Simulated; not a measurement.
**Two states of MgCrF₆**

```yaml
crystal:
  lattice:
    - [2.53226, 1.46200, 4.35821]
    - [-2.53226, 1.46200, 4.35821]
    - [0.00000, -2.92400, 4.35821]
  atoms:
    - { symbol: Cr, position: [0.00000, 0.00000, 0.00000] }
    - { symbol: F, position: [0.24500, 0.65500, 0.86000] }
    - { symbol: F, position: [0.86000, 0.24500, 0.65500] }
    - { symbol: F, position: [0.65500, 0.86000, 0.24500] }
    - { symbol: F, position: [0.75500, 0.34500, 0.14000] }
    - { symbol: F, position: [0.14000, 0.75500, 0.34500] }
    - { symbol: F, position: [0.34500, 0.14000, 0.75500] }
    - { symbol: Mg, position: [0.50000, 0.50000, 0.50000] }
```

Method: r2SCAN; PAW, plane waves to 500 eV, 4×4×4 Γ-centred mesh, gaussian occupations (width 0.0267 eV), atoms fixed.

State A: no moments (no spin polarisation). State B: Cr1 up (collinear spin).

Q: Which state is lower, and how do they differ?

A: State B is lower by 216.4 meV an atom at zero smearing; in free energy at this smearing B lies -215.7 meV an atom from A.

| state | free energy (meV/atom) | largest moment in a small sphere (μB) | net moment (μB/cell) | gap on mesh (eV) | pressure (GPa) | largest force (eV/Å) |
| --- | --- | --- | --- | --- | --- | --- |
| A | 215.7 | 0.00 | 0.00 | metal | -1.9 | 0.80 |
| B | 0.0 | 1.65 | 2.00 | 0.63 | -1.0 | 0.70 |

Origin: a database entry at a rescaled volume. Caveats: the Fermi level lies in a narrow band between gaps, which spin or distortion may split; the k mesh is coarse if the cell is a metal.

Run times: of two timed runs behind this (inputs of 8 atoms), the shorter took 63 s of wall time and the longer 84 s, on one thread (processor not recorded). The program was a development build.
